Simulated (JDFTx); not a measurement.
# TaCuN2 (R-3m) in JDFTx: settings compared

One crystal, TaCuN2, is run at these levels: LDA, PBEsol; tasks: band structure.

Everything below comes from runs of JDFTx 1.7.0 (patched build). Logs are shortened: lines on timing, memory, paths and dates and some standing lists are left out, and cuts for length are marked. The log counts tension as positive stress, the text compression.

## (1) The structure

Symmetry: R-3m, No. 166, trigonal system. Conventional cell: a = 3.136 Å, b = 3.136 Å, c = 17.438 Å, α = 90.00°, β = 90.00°, γ = 120.00°. Ta (site symmetry -3m) is surrounded by 6 N at 1.99 Å. Cu (site symmetry -3m) is surrounded by 2 N at 2.08 Å. N (site symmetry 3m) has 3 Ta at 1.99 Å and 1 Cu at 2.08 Å as nearest neighbours.

## (2) Band structure, LDA

The input, bands.in:

```
lattice \
    2.9630905634    -2.9630905634     0.0000000000 \
    1.7107411344     1.7107411344    -3.4214822689 \
   10.9843480538    10.9843480538    10.9843480538
coords-type Cartesian
ion Ta     0.0000000000     0.0000000000    16.4765220807 1
ion Cu     0.0000000000     0.0000000000     0.0000000000 1
ion N      0.0000000000     0.0000000000    29.0316319062 1
ion N      0.0000000000     0.0000000000     3.9214122552 1

ion-species pseudo/Ta.upf
ion-species pseudo/Cu.upf
ion-species pseudo/N.upf
elec-cutoff 42 336
elec-ex-corr lda-PW
elec-smearing Fermi 0.0018374661
elec-n-bands 29
electronic-minimize nIterations 30 energyDiffThreshold 1e-06
davidson-band-ratio 1.3
forces-output-coords Cartesian
include path.kpoints
symmetries none
fix-electron-density run.$VAR

dump-name bands.$VAR
dump End Ecomponents EigStats BandEigs Kpoints Forces
```

The input, path.kpoints:

```
kpoint +0.0000000000 +0.0000000000 +0.0000000000 0.020000000000
kpoint +0.0714285714 +0.0000000000 +0.0000000000 0.020000000000
kpoint +0.1428571429 +0.0000000000 +0.0000000000 0.020000000000
kpoint +0.2142857143 +0.0000000000 +0.0000000000 0.020000000000
kpoint +0.2857142857 +0.0000000000 +0.0000000000 0.020000000000
kpoint +0.3571428571 +0.0000000000 +0.0000000000 0.020000000000
kpoint +0.4285714286 +0.0000000000 +0.0000000000 0.020000000000
kpoint +0.5000000000 +0.0000000000 +0.0000000000 0.020000000000
kpoint +0.5000000000 +0.0457093412 -0.0457093412 0.020000000000
kpoint +0.5000000000 +0.0914186823 -0.0914186823 0.020000000000
kpoint +0.5000000000 +0.1371280235 -0.1371280235 0.020000000000
kpoint +0.5000000000 +0.1828373646 -0.1828373646 0.020000000000
kpoint +0.8171626354 +0.5000000000 +0.1828373646 0.020000000000
kpoint +0.7775173059 +0.5000000000 +0.2224826941 0.020000000000
kpoint +0.7378719765 +0.5000000000 +0.2621280235 0.020000000000
kpoint +0.6982266471 +0.5000000000 +0.3017733529 0.020000000000
kpoint +0.6585813177 +0.5000000000 +0.3414186823 0.020000000000
kpoint +0.6189359883 +0.5000000000 +0.3810640117 0.020000000000
kpoint +0.5792906588 +0.5000000000 +0.4207093412 0.020000000000
kpoint +0.5396453294 +0.5000000000 +0.4603546706 0.020000000000
kpoint +0.5000000000 +0.5000000000 +0.5000000000 0.020000000000
kpoint +0.3333333333 +0.3333333333 +0.3333333333 0.020000000000
kpoint +0.1666666667 +0.1666666667 +0.1666666667 0.020000000000
kpoint +0.0000000000 +0.0000000000 +0.0000000000 0.020000000000
kpoint +0.0379354091 +0.0000000000 -0.0379354091 0.020000000000
kpoint +0.0758708183 +0.0000000000 -0.0758708183 0.020000000000
kpoint +0.1138062274 +0.0000000000 -0.1138062274 0.020000000000
kpoint +0.1517416366 +0.0000000000 -0.1517416366 0.020000000000
kpoint +0.1896770457 +0.0000000000 -0.1896770457 0.020000000000
kpoint +0.2276124549 +0.0000000000 -0.2276124549 0.020000000000
kpoint +0.2655478640 +0.0000000000 -0.2655478640 0.020000000000
kpoint +0.3034832732 +0.0000000000 -0.3034832732 0.020000000000
kpoint +0.3414186823 +0.0000000000 -0.3414186823 0.020000000000
kpoint +0.6585813177 +0.3414186823 +0.0000000000 0.020000000000
kpoint +0.6189359883 +0.3810640117 +0.0000000000 0.020000000000
kpoint +0.5792906588 +0.4207093412 +0.0000000000 0.020000000000
kpoint +0.5396453294 +0.4603546706 +0.0000000000 0.020000000000
kpoint +0.5000000000 +0.5000000000 +0.0000000000 0.020000000000
kpoint +0.6585813177 +0.6585813177 +0.1828373646 0.020000000000
kpoint +0.6387586530 +0.6387586530 +0.2224826941 0.020000000000
kpoint +0.6189359883 +0.6189359883 +0.2621280235 0.020000000000
kpoint +0.5991133235 +0.5991133235 +0.3017733529 0.020000000000
kpoint +0.5792906588 +0.5792906588 +0.3414186823 0.020000000000
kpoint +0.5594679941 +0.5594679941 +0.3810640117 0.020000000000
kpoint +0.5396453294 +0.5396453294 +0.4207093412 0.020000000000
kpoint +0.5198226647 +0.5198226647 +0.4603546706 0.020000000000
kpoint +0.5000000000 +0.5000000000 +0.5000000000 0.020000000000
kpoint +0.5000000000 +0.0000000000 +0.0000000000 0.020000000000
kpoint +0.6585813177 +0.1707093412 +0.1707093412 0.020000000000
kpoint +0.8171626354 +0.3414186823 +0.3414186823 0.020000000000
```

Potentials or basis: PseudoDojo-SR-LDA-0.4.1-standard with smoothed tails.

On the command line:

```sh
$ jdftx -c 1 -i bands.in -o bands.out
```

Standard output:

```text
*************** JDFTx 1.7.0 (patched build) ***************

Input parsed successfully to the following command list (including defaults):
[... the input with its defaults ...]

---------- Initializing the Grid ----------
R =
[      2.96309     -2.96309            0  ]
[      1.71074      1.71074     -3.42148  ]
[      10.9843      10.9843      10.9843  ]
unit cell volume = 334.083
G =
[    1.06024   0.612131   0.190671  ]
[   -1.06024   0.612131   0.190671  ]
[ 1.40067e-17   -1.22426   0.190671  ]
Minimum fftbox size, Smin = [  96  96  96  ]
Chosen fftbox size, S = [  96  96  96  ]

---------- Initializing tighter grid for wavefunction operations ----------
R =
[      2.96309     -2.96309            0  ]
[      1.71074      1.71074     -3.42148  ]
[      10.9843      10.9843      10.9843  ]
unit cell volume = 334.083
G =
[    1.06024   0.612131   0.190671  ]
[   -1.06024   0.612131   0.190671  ]
[ 1.40067e-17   -1.22426   0.190671  ]
Minimum fftbox size, Smin = [  68  68  68  ]
Chosen fftbox size, S = [  70  70  70  ]

---------- Exchange Correlation functional ----------
Initalized Slater LDA exchange.
Initalized Perdew-Wang LDA correlation.

---------- Setting up pseudopotentials ----------
Width of ionic core gaussian charges (only for fluid interactions / plotting) set to 0

Reading pseudopotential file 'pseudo/Ta.upf':
  'Ta' pseudopotential, 'SLA  PW   NOGX NOGC' functional
  Generated using ONCVPSP code by D. R. Hamann
  13 valence electrons, 4 orbitals, 8 projectors, 1001 radial grid points, with lMax = 3
    5S    l: 0   occupation:  2.0   eigenvalue: -2.689826
    5P    l: 1   occupation:  6.0   eigenvalue: -1.453891
    5D    l: 2   occupation:  3.0   eigenvalue: -0.139008
    6S    l: 0   occupation:  2.0   eigenvalue: -0.206266
  Core radius for overlap checks: 2.22 bohrs.

Reading pseudopotential file 'pseudo/Cu.upf':
  'Cu' pseudopotential, 'SLA  PW   NOGX NOGC' functional
  Generated using ONCVPSP code by D. R. Hamann
  19 valence electrons, 4 orbitals, 6 projectors, 1001 radial grid points, with lMax = 2
    3S    l: 0   occupation:  2.0   eigenvalue: -4.194949
    3P    l: 1   occupation:  6.0   eigenvalue: -2.647131
    3D    l: 2   occupation: 10.0   eigenvalue: -0.195667
    4S    l: 0   occupation:  1.0   eigenvalue: -0.178540
  Core radius for overlap checks: 1.70 bohrs.

Reading pseudopotential file 'pseudo/N.upf':
  'N' pseudopotential, 'SLA  PW   NOGX NOGC' functional
  Generated using ONCVPSP code by D. R. Hamann
  5 valence electrons, 2 orbitals, 4 projectors, 1001 radial grid points, with lMax = 1
    2S    l: 0   occupation:  2.0   eigenvalue: -0.676963
    2P    l: 1   occupation:  3.0   eigenvalue: -0.266038
  Core radius for overlap checks: 1.31 bohrs.

Initialized 3 species with 4 total atoms.

Folded 50 k-points by 1x1x1 to 50 k-points.

---------- Setting up k-points, bands, fillings ----------
No reducable k-points.
Computing the number of bands and number of electrons
Calculating initial fillings.
nElectrons:  42.000000   nBands: 29   nStates: 50

----- Setting up reduced wavefunction bases (one per k-point) -----
average nbasis = 4346.360 , ideal nbasis = 4343.329

---------- Setting up ewald sum ----------
Optimum gaussian width for ewald sums = 2.418569 bohr.
Real space sum over 2197 unit cells with max indices [  6  6  6  ]
Reciprocal space sum over 6859 terms with max indices [  9  9  9  ]

---------- Allocating electronic variables ----------
Reading n from file 'run.n' ... done
Initializing wave functions:  linear combination of atomic orbitals
Note: number of bands (29) exceeds available atomic orbitals (28)

----------- Band structure minimization -------------
Minimization will be done independently for each quantum number.

---- Minimization of quantum number:     0  [ +0.0000000 +0.0000000 +0.0000000 ]  0.040000000 ----
BandDavidson: Iter:   0  Eband: -0.184415812994128
BandDavidson: Iter:   1  Eband: -0.200229644975758  dEband: -1.581383e-02
BandDavidson: Iter:   2  Eband: -0.203255671143921  dEband: -3.026026e-03
BandDavidson: Iter:   3  Eband: -0.205024990148663  dEband: -1.769319e-03
[... 652 lines of inner loops ...]
BandDavidson: Iter:   8  Eband: -0.207080206935148  dEband: -2.011651e-06
BandDavidson: Iter:   9  Eband: -0.207080791887686  dEband: -5.849525e-07
BandDavidson: Converged (dEband<1.000000e-06)
	FillingsUpdate:  mu: +0.477051108  nElectrons: 42.000000

Dumping 'bands.eigStats' ...
	eMin: -3.616970 at state 0 ( [ +0.000000 +0.000000 +0.000000 ] spin 0 )
	HOMO: +0.460496 at state 20 ( [ +0.500000 +0.500000 +0.500000 ] spin 0 )
	mu  : +0.477051
	LUMO: +0.491691 at state 40 ( [ -0.381064 -0.381064 +0.262128 ] spin 0 )
	eMax: +0.901365 at state 17 ( [ -0.381064 +0.500000 +0.381064 ] spin 0 )
	HOMO-LUMO gap: +0.031196
	Optical gap  : +0.051179 at state 9 ( [ +0.500000 +0.091419 -0.091419 ] spin 0 )
Done!
[note: mu, HOMO and LUMO in a band run belong to the points of the path alone and aren't those of the crystal]
```

It took 93 s on 1 thread of Intel Xeon 6975P-C (Granite Rapids), shared host; peak memory 0.22 GiB.

Results:

```
Band gap along the path : 0.85 eV, indirect (least direct gap 1.39 eV)
```

Levels at the corners of the path, in eV from the valence-band top:
| point | band 19 | band 20 | band 21 | band 22 | band 23 | band 24 |
| --- | --- | --- | --- | --- | --- | --- |
| Γ | -1.65 | -0.46 | -0.46 | 1.34 | 1.62 | 1.62 |
| L | -1.12 | -1.07 | -0.37 | 1.06 | 3.15 | 3.40 |
| B1 | -1.68 | -0.80 | -0.73 | 1.07 | 3.73 | 4.09 |
| B | -1.68 | -0.80 | -0.73 | 1.07 | 3.73 | 4.09 |
| Z | -1.84 | 0.00 | 0.00 | 1.58 | 1.58 | 2.62 |
| Γ | -1.65 | -0.46 | -0.46 | 1.34 | 1.62 | 1.62 |
| X | -1.74 | -0.75 | -0.74 | 1.02 | 3.88 | 4.07 |
| Q | -1.74 | -0.75 | -0.74 | 1.02 | 3.88 | 4.07 |
| F | -1.60 | -1.34 | -0.90 | 2.13 | 2.64 | 2.83 |
| P1 | -1.34 | -1.29 | -0.80 | 1.55 | 2.76 | 3.26 |
| Z | -1.84 | 0.00 | 0.00 | 1.58 | 1.58 | 2.62 |
| L | -1.12 | -1.07 | -0.37 | 1.06 | 3.15 | 3.40 |
| P | -1.34 | -1.29 | -0.80 | 1.55 | 2.76 | 3.26 |

Caveat: the k mesh is coarse; spin-orbit coupling is left out, which moves the levels of the heavy elements.

## (3) Band structure, PBEsol

The input, bands.in:

```
lattice \
    2.9630905634    -2.9630905634     0.0000000000 \
    1.7107411344     1.7107411344    -3.4214822689 \
   10.9843480538    10.9843480538    10.9843480538
coords-type Lattice
ion Ta     0.5000000000     0.5000000000     0.5000000000 1
ion Cu     0.0000000000     0.0000000000     0.0000000000 1
ion N      0.8810000000     0.8810000000     0.8810000000 1
ion N      0.1190000000     0.1190000000     0.1190000000 1

ion-species pseudo/Ta.upf
ion-species pseudo/Cu.upf
ion-species pseudo/N.upf
elec-cutoff 46 368
elec-ex-corr gga-PBEsol
elec-smearing Fermi 0.0018374661
elec-n-bands 29
electronic-minimize nIterations 30 energyDiffThreshold 1e-06
davidson-band-ratio 1.3
forces-output-coords Cartesian
include path.kpoints
symmetries none
fix-electron-density run.$VAR

dump-name bands.$VAR
dump End Ecomponents EigStats BandEigs Kpoints Forces
```

path.kpoints is that of step 2.

Potentials or basis: PseudoDojo-SR-PBEsol-0.4.1-standard with smoothed tails.

On the command line:

```sh
$ jdftx -c 1 -i bands.in -o bands.out
```

It took 3 min on 1 thread of Arm Neoverse V2, shared host; peak memory 0.3 GiB.

The run converged. Its results:

```yaml
Band_gap_along_the_path: 0.86 eV, indirect (least direct gap 1.39 eV)
```

Levels at the corners of the path, in eV from the valence-band top:
| point | band 17 | band 18 | band 19 | band 20 | band 21 | band 22 | band 23 | band 24 | band 25 | band 26 |
| --- | --- | --- | --- | --- | --- | --- | --- | --- | --- | --- |
| Γ | -1.81 | -1.62 | -1.62 | -0.47 | -0.47 | 1.36 | 1.66 | 1.66 | 4.46 | 7.78 |
| L | -2.38 | -1.31 | -1.10 | -1.06 | -0.34 | 1.07 | 3.18 | 3.45 | 3.98 | 5.10 |
| B1 | -1.89 | -1.71 | -1.65 | -0.79 | -0.70 | 1.11 | 3.75 | 4.13 | 4.17 | 5.25 |
| B | -1.89 | -1.71 | -1.65 | -0.79 | -0.70 | 1.11 | 3.75 | 4.13 | 4.17 | 5.25 |
| Z | -2.00 | -1.80 | -1.80 | 0.00 | 0.00 | 1.62 | 1.62 | 2.64 | 4.08 | 7.56 |
| Γ | -1.81 | -1.62 | -1.62 | -0.47 | -0.47 | 1.36 | 1.66 | 1.66 | 4.46 | 7.78 |
| X | -1.88 | -1.71 | -1.70 | -0.75 | -0.71 | 1.06 | 3.93 | 4.06 | 4.31 | 5.06 |
| Q | -1.88 | -1.71 | -1.70 | -0.75 | -0.71 | 1.06 | 3.93 | 4.06 | 4.31 | 5.06 |
| F | -1.86 | -1.82 | -1.56 | -1.31 | -0.87 | 2.19 | 2.62 | 2.88 | 3.47 | 5.66 |
| P1 | -2.31 | -1.33 | -1.31 | -1.28 | -0.77 | 1.57 | 2.80 | 3.29 | 3.47 | 5.71 |
| Z | -2.00 | -1.80 | -1.80 | 0.00 | 0.00 | 1.62 | 1.62 | 2.64 | 4.08 | 7.56 |
| L | -2.38 | -1.31 | -1.10 | -1.06 | -0.34 | 1.07 | 3.18 | 3.45 | 3.98 | 5.10 |
| P | -2.31 | -1.33 | -1.31 | -1.28 | -0.77 | 1.57 | 2.80 | 3.29 | 3.47 | 5.71 |

Caveat: the k mesh is coarse; spin-orbit coupling is left out, which moves the levels of the heavy elements.
